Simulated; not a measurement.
## Band alignment of van der Waals layers

Plane-wave DFT, PBE (D3 dispersion in the geometry where needed), scalar-relativistic PAW potentials, cutoff 420 eV, no spin-orbit coupling; no spin polarisation. Each layer was relaxed alone in vacuum; layers built from a prototype may never have been made or may have a lower form. Levels count down from the vacuum level.

```tsv
layer	valence top (eV)	conduction bottom (eV)
SnO (P4/nmm as a slab)	5.40	2.36
SnS₂ (P-3m1 as a slab)	6.77	5.19
ZrS₂ (P-3m1 as a slab)	6.40	5.30
Te₂Mo (P-6m2 as a slab, built from a prototype)	4.83	3.64
```

Task: Line the vacuum levels up. What type is each pair, where do electrons and holes collect, and what gap is left across the pair?

Result:
```tsv
pair	type	electrons	holes	highest valence top to lowest conduction bottom (eV)
SnO / SnS₂	II (staggered)	SnS₂	SnO	0.21
SnO / ZrS₂	II (staggered)	ZrS₂	SnO	0.10
SnO / Te₂Mo	I (straddling)	Te₂Mo	Te₂Mo	1.19
SnS₂ / ZrS₂	I (straddling)	ZrS₂	ZrS₂	1.10
SnS₂ / Te₂Mo	III (broken)	SnS₂	Te₂Mo	-0.36
ZrS₂ / Te₂Mo	III (broken)	ZrS₂	Te₂Mo	-0.47
```

Electrons fall to the conduction band that lies deepest under vacuum, holes rise to the shallowest valence band. Type II parts the carriers (detectors, tunnel transistors once the gap left is small), type I gathers them (emitters), and in type III charge moves over until a dipole builds up, so the rule fails there. It holds best for weak coupling; no stack was computed, and quasiparticle corrections widen the gap of a free layer by about 1 eV or more. That can turn type III into II.

Spin-orbit coupling, left out, can lift the valence top by a tenth of an eV or more in selenides, tellurides and layers of other heavy elements.

Cost: about 3.2 core-minutes for the runs cited, on Intel Xeon 6975P-C (Granite Rapids) (shared hosts).